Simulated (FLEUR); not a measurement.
The system is ScF3.

```
CELL_PARAMETERS angstrom
4.01245 0.00000 0.00000
0.00000 4.01245 0.00000
0.00000 0.00000 4.01245
ATOMIC_POSITIONS crystal
Sc 0.00000 0.00000 0.00000
F 0.00000 0.00000 0.50000
F 0.00000 0.50000 0.00000
F 0.50000 0.00000 0.00000
```

Base run:

| Item | Value |
| --- | --- |
| Program | FLEUR MaX-R8.1 (later development tree) |
| Functional | LDA (Moruzzi-Janak-Williams) |
| Potentials or basis | all-electron |
| Basis | FLAPW |
| Kmax | 4.61 1/bohr |
| k mesh | 7 × 7 × 7 |
| Occupations | fermi-dirac, width 0.05 eV |
| Spin | no spin polarisation |

Its results: band gap on the k mesh 6.23 eV, indirect (least direct gap 6.75 eV).

The run is repeated on the same cell with these changes: functional from LDA (Moruzzi-Janak-Williams) to PBE. What comes out?

Band gap on the k mesh 6.37 eV, indirect (least direct gap 6.87 eV).

Run times: of two timed runs behind this (inputs of 4 atoms), the shorter took 46 s of wall time and the longer 79 s, on one thread of Arm Neoverse V1 or Intel Xeon 6975P-C (Granite Rapids). Among them: PBE band structure, 46 s. The hosts were shared, so the times are rough.
